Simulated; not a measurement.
# AlGaN2: an axial (c/a) deformation path

The task here is to estimate one member of a computed series from the others.

Program: an electronic-structure code. Level of theory: DFT r2SCAN, scalar-relativistic, plane waves, PAW. These are calculated values, not measurements.

1 further run of the same task is left out (set aside as unsound or not needed). Runs told in other sessions of the task aren't counted.

## Starting point

The structure is trigonal, space group P3m1 (No. 156). The conventional cell has a = 3.143 Å, b = 3.143 Å, c = 5.093 Å, α = 90.00°, β = 90.00°, γ = 120.00°. Al (site symmetry 3m) has 4 N at 1.89 to 1.90 Å in its first shell of neighbours. Around Ga (site symmetry 3m) lie 4 N at 1.93 to 1.96 Å. N (site symmetry 3m) has 3 Al at 1.90 Å and 1 Ga at 1.96 Å in its first shell of neighbours. N (site symmetry 3m) has 1 Al at 1.89 Å and 3 Ga at 1.93 Å in its first shell of neighbours.

As a file:

```
CELL_PARAMETERS angstrom
3.14336 0.00000 0.00000
-1.57168 2.72223 0.00000
0.00000 0.00000 5.09305
ATOMIC_POSITIONS crystal
Al 0.00000 0.00000 0.99931
Ga 0.66667 0.33333 0.49730
N 0.66667 0.33333 0.11220
N 0.00000 0.00000 0.62758
```

It goes back to an entry of the Materials Project, which need not be the stable form.

This cell was relaxed beforehand with the same method: volume 10.90 Å³/atom, gap on the mesh 3.39 eV.

The first run:

Contents of input.yaml:

```yaml
crystal:
  lattice:
    - [3.14336409, 0.0, 0.0]
    - [-1.571682045, 2.7222331553, 0.0]
    - [0.0, 0.0, 5.0930501115]
  atoms:
    - { symbol: Al, position: [0.0, 0.0, 0.9993125558] }
    - { symbol: Ga, position: [0.6666666667, 0.3333333333, 0.4973012055] }
    - { symbol: "N", position: [0.6666666667, 0.3333333333, 0.1122040998] }
    - { symbol: "N", position: [0.0, 0.0, 0.6275821489] }
basis:
  ecutwfc: 500
kpoints:
  mp_grid: { grid: [12, 12, 6] }
hamiltonian:
  xc: r2scan
scf:
  occupations: { method: gaussian, width: 0.05 }
output:
  forces: true
  stress: true
  eigenvalues: true
```

The run is started by

```bash
dft run input.yaml --threads 1 --pin off --max-ram 2560MiB --backend cpu --events-out ev --progress --plain --runs-dir out
```

Among the steps run: Zero of the scan; ρ = 0.850; Point ρ = 1.200; Point ρ = 0.920; ρ = 1.100; ρ = 0.960; At ρ = 1.050; ρ = 0.800; Point ρ = 1.300.

One table of the session follows, with a row left open; its other results are not shown here.

Collected from the runs (energy zero: the undisturbed cell):

```
    ρ  ΔE (meV/atom)  pressure (GPa)  gap on the mesh (eV)
0.800          514.6            14.5                  3.05
0.850              ?               ?                     ?
0.920           67.5             1.7                  3.33
0.960           15.9             0.3                  3.44
1.000            0.0             0.0                  3.39
1.050           21.7             0.9                  3.18
1.100           81.2             2.8                  2.84
1.200          285.7             9.1                  1.81
1.300          570.7            17.5                  0.55
```

**Question.** Estimate the row for ρ = 0.850.

Worked estimate for «ΔE (meV/atom)». A straight line through the neighbours (0.800, 514.6) and (0.920, 67.5) gives 514.6 + (67.5 − 514.6) × (0.850 − 0.800) / (0.920 − 0.800) = 328.3; a parabola fitted to 3 rows on both sides gives 275.0.

The run gave: ΔE (meV/atom): 265.8; pressure (GPa): 7.3; gap on the mesh (eV): 3.15. In «ΔE (meV/atom)» the line misses by +62.5 and the parabola by +9.2.

Wall time of the runs with 4 atoms in the input, where recorded: r2SCAN single point (9 runs), 28 to 40 s each on one thread of Intel Xeon at 2.5 GHz (Skylake/Cascade Lake); r2SCAN cell relaxation, 38 s on one thread of Intel Xeon Platinum 8488C (Sapphire Rapids). Each time covers all that its run computed. The hosts were shared, so the times are rough. The program was a development build.
